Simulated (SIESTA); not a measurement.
**NbW under changes of volume**

One of the cells (16.911 Å³/atom); the others are scaled copies at fixed shape and fractional positions:

```
CELL_PARAMETERS angstrom
1.61743 -2.27363 0.00000
1.61743 2.27363 0.00000
0.00000 0.00000 4.59849
ATOMIC_POSITIONS crystal
W 0.50000 0.50000 0.50000
Nb 0.00000 0.00000 0.00000
```

The cell comes from a database or a generator and needn't be the stable form of this composition.

```yaml
Program: SIESTA 5.4.2
Functional: LDA
Potentials_or_basis: PseudoDojo 0.4 standard (LDA files)
Basis: DZP (energy shift 0.003 Ry; two zetas on semicore shells)
Grid_cutoff: 800 Ry
Energy_shift: 0.003 Ry
k_mesh: 10 × 10 × 6
Occupations: fermi-dirac, width 0.05 eV
Spin: no spin polarisation
```

| volume (Å³/atom) | energy over the lowest point (meV/atom) | pressure (GPa) |
| --- | --- | --- |
| 15.896 | 8.53 | 7.1 |
| 16.234 | 0.00 | 1.1 |
| 16.572 | 3.54 | -4.3 |
| 16.911 | 17.94 | -9.1 |
| 17.249 | 42.08 | -13.5 |
| 17.587 | ? | ? |
| 17.925 | 115.55 | -20.9 |

What does the run at 17.587 Å³/atom give?

Energy over the lowest point 74.92 meV/atom; pressure -17.4 GPa.

Worked out: A Birch-Murnaghan fit of order 3 (a polynomial in V^(-2/3)) to the other rows has its minimum at 16.30 Å³/atom with B0 = V·E''(V) = 270 GPa and B' = 4.2 at fixed shape and positions, which overstates the stiffness. It gives 74.90 meV/atom at 17.587 Å³/atom, against the run's 74.92, and -dE/dV = -17.5 GPa, against -17.4.

Energies are extrapolated to zero smearing.

Caveats: short orbitals over semicore shells can move pressures by several GPa; the basis of atomic orbitals isn't converged, which shifts pressures, moduli and gaps.

Run times: 7 timed runs behind this (LDA single point; inputs of 2 atoms) took 81 to 97 s of wall time each (median 87 s), on one thread of Arm Neoverse V2. Launch command of the longest: `siesta < NbW.fdf > NbW.out 2>&1`. The hosts were shared with other jobs.
